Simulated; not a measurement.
# MnV: straining the crystal, uniaxial strain along c

One table from this session's results is given with a row withheld; the runs are named, their logs left out.

Program: an electronic-structure code. Level of theory: DFT PBEsol, scalar-relativistic, plane waves, PAW. These are calculated values, not measurements.

3 further runs of the same task are left out: 3 set aside as unsound or not needed.

## The system as given

The structure is cubic, space group Pm-3m (No. 221). Conventional cell: a = 2.837 Å, b = 2.837 Å, c = 2.837 Å, α = 90.00°, β = 90.00°, γ = 90.00°. Mn (site symmetry m-3m) is surrounded by 8 V at 2.46 Å. Around V (site symmetry m-3m) lie 8 Mn at 2.46 Å.

Structure file:

```xyz
2
Lattice="2.8370 0.0000 0.0000 0.0000 2.8370 0.0000 0.0000 0.0000 2.8370" Properties=species:S:1:pos:R:3 pbc="T T T"
Mn    0.0000    0.0000    0.0000
V     1.4185    1.4185    1.4185
```

This cell was relaxed beforehand with the same method: volume 11.42 Å³/atom, gap on the mesh none (metal).

Set-up of the first run:

File input.yaml:

```yaml
crystal:
  lattice:
    - [2.8369929376, 0.0, 0.0]
    - [0.0, 2.8369929376, 0.0]
    - [0.0, 0.0, 2.8369929376]
  atoms:
    - { symbol: Mn, position: [0.0, 0.0, 0.0] }
    - { symbol: V, position: [0.5, 0.5, 0.5] }
basis:
  ecutwfc: 420
kpoints:
  mp_grid: { grid: [18, 18, 18] }
hamiltonian:
  xc: pbesol
scf:
  occupations: { method: gaussian, width: 0.1 }
output:
  forces: true
  stress: true
  eigenvalues: true
```

On the command line:

```
$ dft run input.yaml --threads 1 --pin off --max-ram 2560MiB --backend cpu --events-out ev --progress --plain --runs-dir out
```

Among the steps run: Reference cell for the strains; Strain -1.0 %; Strain +1.0 %; Strain -2.0 %; Strain +2.0 %; At -3.0 %; The cell strained by +3.0 %.

One table of the session follows, with a row left open; its other results are not shown here.

Lengths are those of the vectors of the cell that was run; stresses in GPa:

```
strain (%)  ΔE (meV/atom)  a (Å)  b (Å)  c (Å)
      -3.0           16.9  2.854  2.854  2.752
      -2.0              ?      ?      ?      ?
      -1.0            1.8  2.842  2.842  2.809
      +0.0            0.0  2.837  2.837  2.837
      +1.0            1.8  2.831  2.831  2.865
      +2.0            7.0  2.826  2.826  2.894
      +3.0           15.2  2.821  2.821  2.922
```

Q: Estimate the row for strain (%) = -2.0 from the others.

Worked estimate for «ΔE (meV/atom)». A straight line through the neighbours (-3.0, 16.9) and (-1.0, 1.8) gives 16.9 + (1.8 − 16.9) × (-2.0 + 3.0) / (-1.0 + 3.0) = 9.3; a parabola fitted to 3 rows on both sides gives 7.4.

**Answer.** ΔE (meV/atom): 7.4; a (Å): 2.848; b (Å): 2.848; c (Å): 2.780. In «ΔE (meV/atom)» the line misses by +1.9 and the parabola by 0.0.

ΔE is over the unstrained cell. Stress in GPa, positive in compression, on the Cartesian axes of the input. 

To keep in mind: Spin polarisation is off in the runs that give these values; a magnetic solution could lie lower.

Wall time of the runs with 2 atoms in the input, where recorded: PBEsol single point, 5.5 s on one thread of Arm Neoverse V2; PBEsol cell relaxation (6 runs), 55 to 59 s each on one thread of Arm Neoverse V1. The times give a sense of scale, and aren't a controlled comparison. The hosts were shared with other jobs. The program was a development build.
